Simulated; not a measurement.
## Fe: the effect of functional

Crystal: Fe.

```xyz
2
Lattice="2.4154 0.0000 0.0000 1.2013 2.3587 0.0000 0.0073 -0.0002 4.2731" Properties=species:S:1:pos:R:3 pbc="T T T"
Fe    0.6084    0.5412    1.0683
Fe    3.0155    1.8173    3.2048
```

This isn't the form of Fe at room conditions, which is bcc.

Alike in all runs:

| Item | Value |
| --- | --- |
| Program | unnamed code |
| Task | band structure |
| Potentials or basis | all-electron LAPW, scalar-relativistic |
| Basis error allowed | 0.001 eV/atom |
| k mesh | 12 × 11 × 6 |
| Occupations | fermi-dirac, width 0.05 eV |
| Spin | collinear spin, ferromagnetic start |
| Starting moments | [3.0, 3.0] μB |

Question: One run gave: pressure -11.9 GPa; moment 5.00 μB; largest force 0.07 eV/Å. Which functional did it use?
A. r2SCAN
B. PBEsol
C. LDA

Answer: B.

```csv
functional,cutoff,pressure (GPa),moment (μB),largest force (eV/Å)
PBEsol,328 eV (chosen from the basis error),-11.9,5.00,0.07
LDA,327 eV (chosen from the basis error),-20.3,4.86,0.08
r2SCAN,328 eV (chosen from the basis error),0.6,5.64,0.02
```

Wall time of the runs with 2 atoms in the input: LDA band structure, 80 s; PBEsol band structure, 82 s; r2SCAN band structure, 2 min. They ran on 2 threads of Arm Neoverse V2. Each time covers all that its run computed. The hosts were shared, and the program was a development build.
